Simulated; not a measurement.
**InGaN2: a one-atom displacement scan**

This session takes InGaN2 and sets out to measure how stiffly atom 4 (N) is held.

Method: DFT r2SCAN, scalar-relativistic, plane waves, PAW.

1 further run of the same task is left out (set aside as unsound or not needed). Runs told in other sessions of the task aren't counted.

### 1 The structure to begin with

It takes space group P3m1 (No. 156, trigonal). Conventional cell: a = 3.359 Å, b = 3.359 Å, c = 5.505 Å, α = 90.00°, β = 90.00°, γ = 120.00°. Around In (site symmetry 3m) lie 4 N at 2.10 to 2.18 Å. Ga (site symmetry 3m) has 4 N at 1.92 to 2.03 Å in its first shell of neighbours. N (site symmetry 3m) has 1 Ga at 1.92 Å and 3 In at 2.10 Å in its first shell of neighbours. N (site symmetry 3m) has 3 Ga at 2.03 Å and 1 In at 2.18 Å in its first shell of neighbours.

As a file:

```xyz
4
Lattice="3.3594 0.0000 0.0000 -1.6797 2.9093 0.0000 0.0000 0.0000 5.5049" Properties=species:S:1:pos:R:3 pbc="T T T"
In    0.0000    0.0000    5.4919
Ga    1.6797    0.9698    2.7276
N     1.6797    0.9698    0.8048
N     0.0000    0.0000    3.3155
```

It goes back to an entry of the Materials Project, which need not be the stable form.

This cell was relaxed beforehand with the same method: volume 13.45 Å³/atom, gap on the mesh 0.67 eV.

### 2 Next: a one-atom displacement scan

Atom 4 (N) is moved by x along the Cartesian unit vector (0.000, 0.000, 1.000); the cell and all other atoms stay fixed. Forces below are components along that vector, summed over the moved atoms. In a periodic cell its images move with it.

### 3 x = -0.600 Å

Input file input.yaml:

```yaml
crystal:
  lattice:
    - [3.35937331, 0.0, 0.0]
    - [-1.679686655, 2.9093026272, 0.0]
    - [0.0, 0.0, 5.5048904207]
  atoms:
    - { symbol: In, position: [0.0, 0.0, 0.9976350861] }
    - { symbol: Ga, position: [0.6666666667, 0.3333333333, 0.4954855882] }
    - { symbol: "N", position: [0.6666666667, 0.3333333333, 0.1461883372] }
    - { symbol: "N", position: [0.0, 0.0, 0.4932959933] }
basis:
  ecutwfc: 500
kpoints:
  mp_grid: { grid: [12, 12, 6] }
hamiltonian:
  xc: r2scan
scf:
  occupations: { method: gaussian, width: 0.05 }
output:
  forces: true
  stress: true
  eigenvalues: true
```

Launch:

```sh
$ dft run input.yaml --threads 1 --pin off --max-ram 2560MiB --backend cpu --events-out ev --progress --plain --runs-dir out
```

### 4 Point x = 0.400 Å

Edit input.yaml of step 3 so:

```diff
@@ -9,3 +9,3 @@
     - { symbol: "N", position: [0.6666666667, 0.3333333333, 0.1461883372] }
-    - { symbol: "N", position: [0.0, 0.0, 0.4932959933] }
+    - { symbol: "N", position: [0.0, 0.0, 0.674952652] }
 basis:
```

### 5 At x = -0.200 Å

Edit input.yaml of step 4 so:

```diff
@@ -9,3 +9,3 @@
     - { symbol: "N", position: [0.6666666667, 0.3333333333, 0.1461883372] }
-    - { symbol: "N", position: [0.0, 0.0, 0.674952652] }
+    - { symbol: "N", position: [0.0, 0.0, 0.5659586568] }
 basis:
```

### 6 At x = 0.600 Å

Edit input.yaml of step 5 so:

```diff
@@ -9,3 +9,3 @@
     - { symbol: "N", position: [0.6666666667, 0.3333333333, 0.1461883372] }
-    - { symbol: "N", position: [0.0, 0.0, 0.5659586568] }
+    - { symbol: "N", position: [0.0, 0.0, 0.7112839837] }
 basis:
```

### 7 x = -0.400 Å

Edit input.yaml of step 6 so:

```diff
@@ -9,3 +9,3 @@
     - { symbol: "N", position: [0.6666666667, 0.3333333333, 0.1461883372] }
-    - { symbol: "N", position: [0.0, 0.0, 0.7112839837] }
+    - { symbol: "N", position: [0.0, 0.0, 0.529627325] }
 basis:
```

(Steps that only read results are left out.)

What does the calculation give?

As calculated:

| quantity | value |
| --- | --- |
| force constant along x, from the points at -0.200, 0 and 0.400 Å | 17.13 eV/Å² |

**Reading.** The restoring force grows by 17.13 eV/Å per Å near the site; for the mass of N against a rigid frame that is a vibration of about 577 cm⁻¹. The step of 0.40 Å is wide, so anharmonic terms mix in. No sampled point lies below the undisturbed cell. The well is lopsided: x = 0.600 Å costs 5774 meV against 1472 meV on the other side, and the dearer side brings atoms closer together. The gap on the mesh stays between 0.28 and 0.67 eV. Where forces pass 15 eV/Å atoms stand far too close, the PAW spheres overlap strongly and those numbers are rough.

Spin-orbit coupling is left out, though the cell holds In; it can move the gap.

Wall-clock times with 4 atoms in the input, where recorded: r2SCAN single point (5 runs), 20 to 26 s each; r2SCAN cell relaxation, 2.3 min. They ran on one thread of AMD EPYC 7R43 (Zen 3). This isn't a like-for-like benchmark. The hosts were shared, and the program was a development build.
